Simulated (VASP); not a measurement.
Runs of VASP 6.6.1 on HgS. Symmetry: F-43m, No. 216, cubic system. The conventional cell has a = 5.852 Å, b = 5.852 Å, c = 5.852 Å, α = 90.00°, β = 90.00°, γ = 90.00°. Around Hg (site symmetry -43m) lie 4 S at 2.53 Å. S (site symmetry -43m) has 4 Hg at 2.53 Å as nearest neighbours. Measurements of this composition are mostly on another form, of space group No. 152.

```csv
task,level,cell,k mesh,cutoff (eV),smearing,grid for exact exchange (PRECFOCK),exchange at q = 0,mesh quality,gap on the mesh (eV),pressure (GPa),relaxed volume (Å³/atom)
single point,PBE,as given,8 × 8 × 8,520,gaussian 0.021 eV,-,-,not flagged,none,4.6,-
relaxation of cell and atoms,BLYP+D3(BJ),relaxed,8 × 8 × 8,600,fermi-dirac 0.05 eV,-,-,not flagged,none,0.0,26.60
band structure,r2SCANh,as given,4 × 4 × 4,520,fermi-dirac 0.05 eV,Fast,truncated,coarse,(b),(a),-
single point,PBE,as given,8 × 8 × 8,520,gaussian 0.028 eV,-,-,not flagged,none,4.7,-
relaxation of cell and atoms,BLYP+D4,relaxed,8 × 8 × 8,600,fermi-dirac 0.05 eV,-,-,not flagged,none,0.0,26.91
```

Alike in all rows: potentials or basis VASP PAW PBE potentials, release 64 (Hg, S); no spin polarisation.

Task: Fill in the values left out.

Result: (a) 2.4; (b) 0.38.

Caveats: some runs use coarse meshes; the PAW data sets were made with another functional, which shifts forces and pressure a little (some runs); pairwise dispersion overbinds metals, which lowers pressure and volume (some runs); spin-orbit coupling is left out, which moves the levels of the heavy elements (some runs).

A k mesh can miss the band edges, and the runs leave out spin-orbit coupling on Hg.

A gap of «none» marks a metal or a gap under the smearing width.

Wall-clock times with 2 atoms in the input: PBE single point (2 runs), 18 to 26 s each; BLYP+D3(BJ) cell relaxation, 2.7 min; BLYP+D4 cell relaxation, 3.1 min; r2SCANh band structure, 54 min. They ran on one MPI rank of AMD EPYC 7R43 (Zen 3) or Intel Xeon Platinum 8375C (Ice Lake). Launch command: `mpirun -np 1 vasp_std > vasp.out`. This isn't a like-for-like benchmark. The hosts were shared with other jobs, which can slow a run.
